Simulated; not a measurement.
**Cu3Pt under changes of volume**

One of the cells (12.766 Å³/atom); the others are scaled copies at fixed shape and fractional positions:

```
CELL_PARAMETERS angstrom
3.71000 0.00000 0.00000
0.00000 3.71000 0.00000
0.00000 0.00000 3.71000
ATOMIC_POSITIONS crystal
Pt 0.00000 0.00000 0.00000
Cu 0.50000 0.50000 0.00000
Cu 0.50000 0.00000 0.50000
Cu 0.00000 0.50000 0.50000
```

- Program: an electronic-structure code
- Functional: PBEsol
- Potentials or basis: built-in PAW
- Cutoff: 420 eV (not typed: the program's choice for these potentials)
- k mesh: 7 × 7 × 7
- Occupations: fermi-dirac, width 0.05 eV
- Spin: no spin polarisation

```tsv
volume (Å³/atom)	energy over the lowest point (meV/atom)	pressure (GPa)
12.000	5.88	6.0
12.256	0.00	1.4
12.511	0.94	-2.6
12.766	7.90	-6.1
13.022	20.17	-9.2
13.277	37.09	-12.0
13.532	?	?
```

Task: What does the run at 13.532 Å³/atom give?

Result: Energy over the lowest point 58.11 meV/atom; pressure -14.4 GPa.

Worked out: A Birch-Murnaghan fit of order 3 (a polynomial in V^(-2/3)) to the other rows has its minimum at 12.34 Å³/atom with B0 = V·E''(V) = 198 GPa and B' = 5.1. It gives 58.11 meV/atom at 13.532 Å³/atom, against the run's 58.11, and -dE/dV = -14.4 GPa, against -14.4.

Energies are extrapolated to zero smearing.

Caveats: the PAW data sets come from PBE, with cores solved anew for the run's functional, which leaves a small shift of forces and pressure.

Cost: 7 timed runs behind this (PBEsol single point; inputs of 4 atoms) took 2.1 to 2.6 s of wall time each (median 2.4 s), on one thread of Intel Xeon at 2.3 GHz. Launch command: `dft run input.yaml --threads 1 --pin off --max-ram 3584MiB --backend cpu --events-out ev --progress --plain --runs-dir out`. The hosts were shared, so the times are rough. The program was a development build.
